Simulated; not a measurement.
Two inputs for KAlB4H16

This input was run with an electronic-structure code:

```yaml
crystal:
  lattice:
    - [0.0, 6.745461, 7.410677]
    - [4.964402, 0.0, 7.410677]
    - [4.964402, 6.745461, 0.0]
  atoms:
    - { symbol: K, position: [0.0, 0.0, 0.0] }
    - { symbol: K, position: [0.25, 0.25, 0.25] }
    - { symbol: Al, position: [0.75, 0.75, 0.75] }
    - { symbol: Al, position: [0.5, 0.5, 0.5] }
    - { symbol: B, position: [0.324086, 0.481301, 0.811996] }
    - { symbol: B, position: [0.382617, 0.811996, 0.481301] }
    - { symbol: B, position: [0.811996, 0.382617, 0.324086] }
    - { symbol: B, position: [0.481301, 0.324086, 0.382617] }
    - { symbol: B, position: [0.925914, 0.768699, 0.438004] }
    - { symbol: B, position: [0.867383, 0.438004, 0.768699] }
    - { symbol: B, position: [0.438004, 0.867383, 0.925914] }
    - { symbol: B, position: [0.768699, 0.925914, 0.867383] }
    - { symbol: H, position: [0.500746, 0.395189, 0.730811] }
    - { symbol: H, position: [0.373254, 0.730811, 0.395189] }
    - { symbol: H, position: [0.730811, 0.373254, 0.500746] }
    - { symbol: H, position: [0.395189, 0.500746, 0.373254] }
    - { symbol: H, position: [0.749254, 0.854811, 0.519189] }
    - { symbol: H, position: [0.876746, 0.519189, 0.854811] }
    - { symbol: H, position: [0.519189, 0.876746, 0.749254] }
    - { symbol: H, position: [0.854811, 0.749254, 0.876746] }
    - { symbol: H, position: [0.290448, 0.359086, 0.879016] }
    - { symbol: H, position: [0.47145, 0.879016, 0.359086] }
    - { symbol: H, position: [0.879016, 0.47145, 0.290448] }
    - { symbol: H, position: [0.359086, 0.290448, 0.47145] }
    - { symbol: H, position: [0.959552, 0.890914, 0.370984] }
    - { symbol: H, position: [0.77855, 0.370984, 0.890914] }
    - { symbol: H, position: [0.370984, 0.77855, 0.959552] }
    - { symbol: H, position: [0.890914, 0.959552, 0.77855] }
    - { symbol: H, position: [0.256294, 0.570447, 0.697916] }
    - { symbol: H, position: [0.475343, 0.697916, 0.570447] }
    - { symbol: H, position: [0.697916, 0.475343, 0.256294] }
    - { symbol: H, position: [0.570447, 0.256294, 0.475343] }
    - { symbol: H, position: [0.993706, 0.679553, 0.552084] }
    - { symbol: H, position: [0.774657, 0.552084, 0.679553] }
    - { symbol: H, position: [0.552084, 0.774657, 0.993706] }
    - { symbol: H, position: [0.679553, 0.993706, 0.774657] }
    - { symbol: H, position: [0.267832, 0.595172, 0.916743] }
    - { symbol: H, position: [0.220253, 0.916743, 0.595172] }
    - { symbol: H, position: [0.916743, 0.220253, 0.267832] }
    - { symbol: H, position: [0.595172, 0.267832, 0.220253] }
    - { symbol: H, position: [0.982168, 0.654828, 0.333257] }
    - { symbol: H, position: [0.029747, 0.333257, 0.654828] }
    - { symbol: H, position: [0.333257, 0.029747, 0.982168] }
    - { symbol: H, position: [0.654828, 0.982168, 0.029747] }
kpoints:
  mp_grid: { grid: [4, 4, 4] }
scf:
  occupations: { method: fermi_dirac, width: 0.02 }
hamiltonian:
  xc: rpbe
  pseudopotentials: { kind: paw }
  dispersion: d3bj
output:
  forces: true
  stress: true
  populations: true
  efg:
    quadrupole_moments_barn: { K: 0.0603, Al: 0.1466, B: 0.04059, H: 0.00285783 }
    contact_densities: true
```

It converged. Of its output the block on the nuclei alone is shown, without the SCF iterations, energies, forces and stress (one atom of each set):

```
--- PAW observables at the nuclei: V_zz in 10²¹ V/m², potentials from the cell's mean, atoms counted from 1 ---
  atom   1  K  V_zz =    +0.751869   η = 0.8081   by run symmetry: allowed   C_q = +1.0963 MHz
            electrostatic potential = -2058.102581 V   contact ρ = 34793.381973 e/Å³
  atom   3  Al V_zz =    +0.958211   η = 0.1698   by run symmetry: allowed   C_q = +3.3966 MHz
            electrostatic potential = -1218.621860 V   contact ρ = 10091.129047 e/Å³
  atom   5  B  V_zz =    -1.079072   η = 0.2880   by run symmetry: allowed   C_q = -1.0591 MHz
            electrostatic potential = -317.638274 V   contact ρ = 487.838063 e/Å³
  atom  13  H  V_zz =    +1.484266   η = 0.4442   by run symmetry: allowed   C_q = +0.1026 MHz
            electrostatic potential = -35.053328 V   contact ρ = 3.173374 e/Å³
  atom  21  H  V_zz =    +1.915807   η = 0.0408   by run symmetry: allowed   C_q = +0.1324 MHz
            electrostatic potential = -36.464654 V   contact ρ = 3.195091 e/Å³
  atom  29  H  V_zz =    +1.526858   η = 0.4122   by run symmetry: allowed   C_q = +0.1055 MHz
            electrostatic potential = -35.137482 V   contact ρ = 3.172274 e/Å³
  atom  37  H  V_zz =    +1.925397   η = 0.0245   by run symmetry: allowed   C_q = +0.1330 MHz
            electrostatic potential = -36.459857 V   contact ρ = 3.201910 e/Å³
```

(1) Can these gradients be trusted, and how do they compare with a run on standard settings?

Answers

(1) As results of these settings, within the limits told below. Against the standard input the change is `hamiltonian.xc`: pbe → rpbe; `hamiltonian.dispersion`: not typed → d3bj. A site carries the number of its first atom; V_zz in 10²¹ V/m².

```
site  atom  V_zz standard  η standard  V_zz here  η here
   K     1           0.65        0.88       0.75    0.81
  Al     3           0.99        0.16       0.96    0.17
   B     5          -1.08        0.28      -1.08    0.29
 H13    13           1.48        0.44       1.48    0.44
 H21    21           1.91        0.04       1.92    0.04
 H29    29           1.52        0.41       1.53    0.41
 H37    37           1.92        0.02       1.93    0.02
```

The largest change of V_zz is on K, from 0.65 to 0.75. In per cent, |V_zz| changes by +16 on K, -3 on Al, 0 on B, 0 on H (all sites that start above 0.5). The dispersion term itself leaves the density as it is. SCF iterations: 7 and 6.

On the reference run: The lattice is static: at room temperature BH₄ may turn and average the couplings of its hydrogen.

Of two timed runs behind this (inputs of 44 atoms), the shorter needed 57 s of wall time and the longer 71 s, on one thread of Arm Neoverse V2. Launch command: `dft run input.yaml --threads 1 --pin off --max-ram 2560MiB --backend cpu --events-out ev --progress --plain --runs-dir out`. The hosts were shared, so the times are rough. The program was a development build.
